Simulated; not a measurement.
Clean, relaxed (001) surface of Ti2C, space group R-3m (No. 166) (top face towards +c; atoms held fixed, by place in the list: 1, 2, 3):

```
CELL_PARAMETERS angstrom
3.08351 0.00000 0.00000
-1.54176 2.67040 0.00000
0.00000 0.00000 24.10510
ATOMIC_POSITIONS crystal
Ti 0.33333 0.66667 0.35262
C 0.00000 0.00000 0.39987
Ti 0.66667 0.33333 0.44712
Ti 0.00000 0.00000 0.55151
C 0.66667 0.33333 0.60030
Ti 0.33333 0.66667 0.64551
```

Theory: DFT PBE, scalar-relativistic, plane waves, PAW. Settings: cutoff 420 eV, Γ-centred mesh 12×12×1 on the computed 6-atom cell, Gaussian smearing of 0.10 eV; no spin polarisation. A dipole correction removes the field between periodic images along c.

H (atom) is put at the hollow (Ti-Ti-Ti) at (0.00, 0.00) site, one adsorbate per 8.2 Å², and relaxed. The adsorption energy is E(slab + adsorbate) − E(slab) − E(free adsorbate, spin-polarised where open-shell). Heights count from the highest slab atom after relaxation. Bonded neighbours lie within 1.25 times the sum of covalent radii (1.35 for H) and, on that scale, within 12 % of the closest. With the adsorbate the cell is lengthened along c to keep the vacuum.

**Question.** How strongly does it bind, and where does its anchoring atom end?

**Answer.** -3.62 eV; at (0.00, 0.00), 3 bonded neighbours (Ti).

**Question.** How high does its anchoring atom sit over the highest slab atom, and what is the shortest contact with the surface?

**Answer.** 0.97 Å; H–Ti 2.03 Å.

**Question.** The clean face has a work function of 4.51 eV. How does the adsorbate change it?

**Answer.** By -0.18 eV.

Each end is the local minimum or symmetric point that its start leads to. The slab is only 7.1 Å thick, so the energies aren't converged with thickness.

The adsorbed runs have no spin polarisation, so weakly bound open-shell ends lie too high.

Wall-clock times, where recorded: PBE single point, 23 s; PBE cell relaxation (3 atoms), 68 s; PBE relaxation (4 runs, 6 to 7 atoms), 26 s to 5.6 min each. They ran on one thread of Intel Xeon 6975P-C (Granite Rapids) or Intel Xeon at 2.7 GHz (where recorded). Launch command of the longest: `dft run input.yaml --threads 1 --pin off --max-ram 2560MiB --backend cpu --events-out ev --progress --plain --runs-dir out`. Each time covers all that its run computed. Some hosts were shared, and the program was a development build.
